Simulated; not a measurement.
# TlI: course of a relaxation

Theory: DFT LDA, scalar-relativistic, plane waves, PAW. (420 eV cutoff, 8×8×8 k-mesh, Gaussian smearing of 0.02 eV, no spin polarisation)

What was changed: uniaxial strain along a, with b, c and atoms relaxed: +2.0 %.

Spin–orbit coupling is left out, which can shift energies with elements as heavy as these.

Command:

```bash
dft run input.yaml --threads 1 --pin off --max-ram 2560MiB --backend cpu --events-out ev --progress --plain --runs-dir out
```

Input:

```yaml
crystal:
  lattice:
    - [4.1450714781, 0.0, 0.0]
    - [0.0, 4.043476589, 0.0]
    - [0.0, 0.0, 4.043476589]
  atoms:
    - { symbol: Tl, position: [0.0, 0.0, 0.0] }
    - { symbol: I, position: [0.5, 0.5, 0.5] }
basis:
  ecutwfc: 420
kpoints:
  mp_grid: { grid: [8, 8, 8] }
hamiltonian:
  xc: lda
scf:
  occupations: { method: gaussian, width: 0.02 }
output:
  forces: true
  stress: true
  eigenvalues: true
relax:
  adjacent_minimum: "off"
  f_tol: 0.008
  max_steps: 40
  cell: { stress_tol: 0.015, fix: [a, angles] }
```

F is the free energy. Steps run on the plane waves of an earlier cell, but the last one, and at times one on the way, on a freshly chosen basis, so a repeated geometry can differ a little in energy. The held parts of the cell keep their stress, so P needn't end at zero.

Steps:

| step | F − F(1) (eV) | largest force component (eV/Å) | V (Å³/atom) | P (GPa) |
| --- | --- | --- | --- | --- |
| 1 | 0.0000 | 0.000 | 33.885 | -0.28 |
| 2 | 0.0000 | 0.000 | 33.840 | -0.25 |
| 3 | -0.0001 | 0.000 | 33.812 | -0.22 |
| 4 | 0.0000 | 0.000 | 33.812 | -0.22 |

Relaxed structure:

```yaml
crystal:
  lattice:
    - [4.14507, 0.00000, 0.00000]
    - [0.00000, 4.03908, 0.00000]
    - [0.00000, 0.00000, 4.03908]
  atoms:
    - { symbol: Tl, position: [0.00000, 0.00000, 0.00000] }
    - { symbol: I, position: [0.50000, 0.50000, 0.50000] }
```

The structure is tetragonal, space group P4/mmm (No. 123). The conventional cell has a = 4.039 Å, b = 4.039 Å, c = 4.145 Å, α = 90.00°, β = 90.00°, γ = 90.00°. Tl (site symmetry 4/mmm) is surrounded by 8 I at 3.53 Å and 6 Tl at 4.04 to 4.15 Å. I (site symmetry 4/mmm) is surrounded by 8 Tl at 3.53 Å and 6 I at 4.04 to 4.15 Å.

The run converged. It took 22 s on 1 thread of Arm Neoverse V1, with other jobs on the host, peak memory 0.38 GiB.